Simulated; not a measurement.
**Random displacements in LiNbO₂**

All numbers below come from DFT r2SCAN, scalar-relativistic, plane waves, PAW. The runs took a 500 eV cutoff, a Γ-centred 12×12×4 mesh and Gaussian smearing (0.05 eV). No spin polarisation. Energies are free energies at this smearing, counted from the undisturbed cell; pressure is positive in compression.

The undisturbed cell (relaxed at this level; it needn't be the usual structure):

```xyz
8
Lattice="2.9034 0.0000 0.0000 -1.4517 2.5144 0.0000 0.0000 0.0000 10.4353" Properties=species:S:1:pos:R:3 pbc="T T T"
Li    0.0000    0.0000    0.0000
Li    0.0000    0.0000    5.2177
Nb    0.0000    1.6763    7.8265
Nb    1.4517    0.8381    2.6088
O     0.0000    1.6763    1.2854
O     1.4517    0.8381    6.5030
O     0.0000    1.6763    3.9323
O     1.4517    0.8381    9.1499
```

The atoms are displaced (Å, in the unstrained cell):

```tsv
atom	ux	uy	uz
Li1	-0.005	0.078	-0.021
Li2	-0.033	-0.029	-0.058
Nb3	0.046	-0.041	-0.035
Nb4	0.040	-0.029	-0.033
O5	-0.023	0.015	-0.010
O6	0.046	0.031	0.030
O7	-0.008	-0.063	-0.019
O8	-0.063	0.037	0.147
```

Strain (Voigt, engineering shear): (0.0066, 0.0185, -0.0022, 0.0194, -0.0717, -0.0525).

(1) What are the energy change, the stress and the forces?

Answers

(1) ΔE = 106.5 meV/atom; stress (xx, yy, zz, yz, xz, xy; compression positive) (-2.13, -6.39, -1.52, 0.56, 12.65, 9.33) GPa; gap on the mesh 0.79 eV.
```csv
atom,Fx (eV/Å),Fy,Fz
Li1,-0.05,-0.12,0.05
Li2,0.10,0.00,-0.07
Nb3,0.11,1.02,3.61
Nb4,-0.93,-0.05,-0.16
O5,-0.16,-0.19,0.21
O6,-1.27,-0.63,-1.25
O7,1.18,0.33,0.39
O8,1.03,-0.35,-2.79
```

Cost: 1 run of about 1.4 core-minutes, on Intel Xeon 6975P-C (Granite Rapids) (shared hosts).